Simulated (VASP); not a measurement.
Slab: CrClO, a slab with vacuum.

```
CELL_PARAMETERS angstrom
3.19008 0.00000 0.00000
0.00000 3.86656 0.00000
0.00000 0.00000 23.06696
ATOMIC_POSITIONS crystal
Cr 0.50000 0.50000 0.46270
Cr 0.00000 0.00000 0.53730
Cl 0.00000 0.50000 0.38892
Cl 0.50000 0.00000 0.61108
O 0.50000 0.00000 0.48223
O 0.00000 0.50000 0.51777
```

Program: VASP 6.6.1. Alike in all runs: task single point; potentials or basis VASP PAW PBE potentials, release 64 (Cr_pv, Cl, O); cell as given; cutoff (eV) 520; smearing gaussian 0.05 eV. Hardware: 4 MPI ranks on Intel(R) Xeon(R) 6975P-C (Granite Rapids), with other jobs on the host.

Question: Order these runs on this cell by their wall time, lowest first.
A. level PBE; spin collinear, ferromagnetic start, SOC; k mesh 10 × 10 × 1
B. level HSE06; spin collinear, ferromagnetic start; k mesh 6 × 6 × 1; grid for exact exchange (PRECFOCK) Fast; screening parameter 0.2 1/A
C. level PBE; spin collinear, ferromagnetic start; k mesh 14 × 12 × 1

Answer: C (340 s), A (2300 s), B (5000 s).
